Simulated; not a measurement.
Input of a run:

File input.yaml:

```yaml
crystal:
  lattice:
    - [0.0, 3.0125, 3.0125]
    - [3.0125, 0.0, 3.0125]
    - [3.0125, 3.0125, 0.0]
  atoms:
    - { symbol: La, position: [0.0, 0.0, 0.0] }
    - { symbol: P, position: [0.5, 0.5, 0.5] }
hamiltonian:
  xc: pbe
  pseudopotentials: { kind: paw }
kpoints:
  mp_grid: { grid: [6, 6, 6] }
scf:
  occupations: { method: fermi_dirac, width: 0.05 }
output:
  forces: true
  stress: true
elastic:
  mode: relaxed_ion
  stencil: two_point
```

Potentials or basis: built-in PAW.

The run is started by

```sh
$ dft run input.yaml --threads 2 --pin off --max-ram 5632MiB --backend cpu --events-out ev --progress --plain --runs-dir out
```

Q: Estimate the elastic constants C11, C12, C44.

A: 171, 30, 33 GPa.

Q: What does it give for the Voigt bulk modulus?

A: 77 GPa.

Q: Estimate the pressure.

A: 1.1 GPa.

Q: Predict the band gap on the k mesh.

A: None (metal or under the smearing width).

Elastic tensor in Voigt notation (GPa, in the Cartesian axes of the cell as first typed):
```
171  30  30   0   0   0
 30 171  30   0   0   0
 30  30 171   0   0   0
  0   0   0  33   0   0
  0   0   0   0  33   0
  0   0   0   0   0  33
```

Caveat: elastic constants of metals need much finer meshes, so these are rough. The run has no spin-orbit coupling, so splittings on La are missing.

Run time: the PBE elastic-constant run behind this (2 atoms in its input) needed 1.9 s of wall time on 2 threads of AMD EPYC 9R45 (Zen 5), with a peak memory of 0.41 GiB. The host was shared with other jobs. The program was a development build.
